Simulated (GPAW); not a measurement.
**TlCl in GPAW: convergence with density grid spacing (A)**

Crystal: TlCl.

```
Tl Cl
1.0
     0.00000    3.21955    3.21955
     3.21955    0.00000    3.21955
     3.21955    3.21955    0.00000
Tl Cl
1 1
Direct
  0.00000 0.00000 0.00000
  0.50000 0.50000 0.50000
```

The cell comes from a database or a generator and needn't be the stable form of this composition.

```yaml
Program: GPAW 26.7.0
Task: convergence study
Functional: LDA
Potentials_or_basis: the program's PAW data sets (release 1.2.1) made for this functional
Cutoff: 600 eV
Basis: pw
Grid_spacing: 0.24 Å
k_mesh: 7 × 7 × 7
Occupations: fermi-dirac, width 0.05 eV
Spin: no spin polarisation
```

These are the settings of the first run; the series varies density grid spacing (A), with any setting tied to it.

Hardware: 1 thread of Intel(R) Xeon(R) 6975P-C (Granite Rapids), with other jobs on the host.

```tsv
density grid spacing (A)	energy less the tightest run, at zero smearing (meV/atom)	SCF cycles	CPU time (s)	peak memory (GiB)
0.24	2.58	9	5.5	0.16
0.2	0.12	9	7	0.16
0.17	0.00	9	11	0.17
0.15	0.00	9	9.2	0.18
0.13	0.00	9	14	0.2
0.11	0.00	9	22	0.24
0.09	0.00	9	44	0.36
```

Against the tightest run, the energy stays within 1 meV/atom from 0.2 on. The tightest run that finished is the yardstick and may itself not be fully converged.
